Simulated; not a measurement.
A plane-wave run on CaCO$_{3}$

Input file of the program:

```yaml
crystal:
  lattice:
    - [2.53396599, 1.46298435, 5.77813336]
    - [-2.53396599, 1.46298435, 5.77813336]
    - [0.0, -2.9259687, 5.77813336]
  atoms:
    - { symbol: Ca, position: [0.0, 0.0, 0.0] }
    - { symbol: Ca, position: [0.5, 0.5, 0.5] }
    - { symbol: C, position: [0.25, 0.25, 0.25] }
    - { symbol: C, position: [0.75, 0.75, 0.75] }
    - { symbol: O, position: [0.5067, 0.9933, 0.25] }
    - { symbol: O, position: [0.25, 0.5067, 0.9933] }
    - { symbol: O, position: [0.9933, 0.25, 0.5067] }
    - { symbol: O, position: [0.4933, 0.0067, 0.75] }
    - { symbol: O, position: [0.75, 0.4933, 0.0067] }
    - { symbol: O, position: [0.0067, 0.75, 0.4933] }
  symmetry: { tolerance: 0.0003 }
kpoints:
  mp_grid: { grid: [6, 6, 6], shift: [0, 0, 0] }
  band_path:
    path:
      - [0.0, 0.0, 0.0]
      - [0.5, 0.5, 0.5]
      - [0.79059541, 0.20940459, 0.5]
      - [0.5, -0.20940459, 0.20940459]
      - [0.5, 0.0, 0.0]
      - [0.0, 0.0, 0.0]
      - [0.3547023, -0.3547023, 0.0]
      - [0.6452977, 0.0, 0.3547023]
      - [0.5, 0.0, 0.5]
      - [0.0, 0.0, 0.0]
    npoints: 6
magnetization:
  spin_polarized: false
scf:
  occupations: { method: fermi_dirac }
  lower_state_search: "off"
  max_iter: 200
hamiltonian:
  pseudopotentials: { kind: paw }
  xc: r2scan
basis:
  ecutwfc: 500
  fft_grid_basis: typed
output:
  forces: true
  stress: true
  eigenvalues: true
  bader: true
  populations: true
  elf: true
  write_potential: true
  volumetric_format: npy
  dos:
    e_range: [-12, 8]
    de: 0.05
    projected: { site_lists: { C: [C], Ca: [Ca], O: [O] } }
checkpoint:
  read: saved_state
```

The run starts from an earlier solution of this cell. 

Excerpt of what it printed:

```
Warning: crystal.lattice misses the space group found at crystal.symmetry.tolerance 3.0e-4 in a digit that the deck types, which is why this is a warning: making the lattice exact moves one of its numbers by a whole unit of that number's last typed decimal, or more. The operation that it misses by the most changes a squared length by the fraction 1.89e-6.
Pseudopotentials: kind: paw
Pseudopotential: Ca, paw, valence charge 10, recommended cutoff 500 eV (meta_gga), Ca.paw
Pseudopotential: C, paw, valence charge 4, recommended cutoff 500 eV (meta_gga), C.paw
Pseudopotential: O, paw, valence charge 6, recommended cutoff 500 eV (meta_gga), O.paw
Functional definition: r2SCAN
  exchange = r2scan_x(k0 = k0, k1 = k1, a1 = a1)
  correlation = r2scan_c
Crystal: 10 atoms, lattice volume = 128.523 Å³
Basis set: ecut = 500 eV, 3255 PW (Γ), exchange–correlation on 192×192×192 points (64 copies of the dense FFT grid, shifted against one another)
Bands: 42, of which v1, the nominal top of the filled ones, is band 32 counted from 1 (31 counted from 0)
Symmetry: 12 space group operations
Space group: R-3c (ITA 167), of the structure as read, at distance tolerance 1.5e-3 Å
k-points: 32 of 216
Initial density: read from a saved state, or passed on in memory by an earlier SCF of this step, an earlier step, the calling program or the single point that the run made first
Functional: x = r2scan, c = r2scan; τ floored in thin density (d = 2e-4 eV/Å³)
Free energy (F): -7566.8265 eV
Harris-Foulkes:  -7566.8265 eV  (|F-HF|=1.23e-8)
Internal energy: -7566.8265 eV  (E = F + TS)
E sigma→0 (E₀):  -7566.8265 eV
Fermi energy:    6.7255 eV
--- Per-component energies (eV) ---
  E_band       = -522.3583
  E_kinetic    = 1792.7261
  E_local      = -4216.6773  (includes V_loc(G=0)·N_el)
  E_nonlocal   = 463.5952
  E_hartree    = 1437.9075
  E_xc         = -805.5816
  E_vxc        = -1152.3610  (∫ρ·V_xc dr)
  E_paw        = -2890.5211  (= ΣΔE_a)
  E_vpaw       = -359.5003  (= ΣTr[D̂ρ^β])
  E_aug_tail   = 0.0064  (compensation charges beyond the density's cutoff)
  E_vtau       = 74.0335  (kinetic-family band-sum trace: ∫τ·v_τ [+ j·A + Jᵃ·Aᵃ] dr)
  E_ewald      = -3347.5993
  E_core_change = -0.6825  (= ΣΔE_core)
  E_smearing   =  0.0000  (= −TS)
--- Forces (eV/Å), atoms counted from 1 ---
  atom   1  Ca     0.0000     0.0000     0.0000
  atom   2  Ca     0.0000     0.0000     0.0000
  atom   3  C      0.0000     0.0000     0.0000
  atom   4  C      0.0000     0.0000     0.0000
  atom   5  O     -0.7331     0.0000     0.0000
  atom   6  O      0.3666    -0.6349     0.0000
  atom   7  O      0.3666     0.6349     0.0000
  atom   8  O      0.7331     0.0000     0.0000
  atom   9  O     -0.3666     0.6349     0.0000
  atom  10  O     -0.3666    -0.6349     0.0000
--- Stress (GPa, compression-positive) ---
       -6.8112       0.0000       0.0000
        0.0000      -6.8112       0.0000
        0.0000       0.0000      -2.7949
  P = ⅓ Tr σ = -5.4725 GPa (-54.725 kbar)
--- Löwdin populations: 10 sites ---
  site symbol       q [e]
     0     Ca      8.2675
     1     Ca      8.2675
     2      C      3.2608
     3      C      3.2608
     4      O      6.7053
     5      O      6.7053
     6      O      6.7053
     7      O      6.7053
     8      O      6.7053
     9      O      6.7053
  spilling = 0.0111 (of n_electrons = 64.0000)
--- Bader charges: 10 sites ---
  site symbol  charge [e]  shift [e]
     0     Ca      1.6795     0.0004
     1     Ca      1.6795     0.0004
     2      C      2.3070     0.0095
     3      C      2.3069     0.0095
     4      O     -1.3288     0.0033
     5      O     -1.3288     0.0033
     6      O     -1.3288     0.0033
     7      O     -1.3288     0.0033
     8      O     -1.3288     0.0033
     9      O     -1.3288     0.0033
```

Origin: a database entry at a rescaled volume.

Cost: the run behind this (10 atoms in its input) took 2.2 min on one thread (processor not recorded). The program was a development build.
